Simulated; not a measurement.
Fe, DFT, PBE, PAW with the program's default frozen-core files, scalar-relativistic, run on 1 thread of Intel(R) Xeon(R) 6975P-C (Granite Rapids) on a shared host.

The cell is the one relaxed in the Materials Project (mp-1271198), not relaxed further here; entries there can be hypothetical. The listed cell was then made from it by scaling, straining or moving an atom.

Command: `dft run input.yaml --threads 1 --pin off --max-ram 3072MiB --backend cpu --events-out ev --progress --plain --runs-dir out`

```yaml
crystal:
  lattice:
    - [2.462745785, 0.0, 0.0]
    - [1.2248160833, 2.4049342687, 0.0]
    - [0.0074000439, -0.00016411, 4.356894046]
  atoms:
    - { symbol: Fe, position: [0.86300463, 0.77051534, 0.7500009], spin: 3.0 }
    - { symbol: Fe, position: [0.13699537, 0.22948466, 0.2499991], spin: 3.0 }
magnetization:
  spin_polarized: true
kpoints:
  mp_grid: { grid: [19, 17, 10] }
scf:
  occupations: { method: fermi_dirac, width: 0.05 }
hamiltonian:
  xc: pbe
  pseudopotentials: { kind: paw }
output:
  forces: true
  stress: true
  eigenvalues: true
  efg: { contact_densities: true }
```

How large is the problem that the program sets up?

1616 irreducible k-points, 523 plane waves at Γ, 23 bands.

Estimate the wall time and the peak memory.

66 s of wall time for 11 SCF iterations, with a peak of 1.6 GiB. Times on shared machines scatter by tens of per cent.
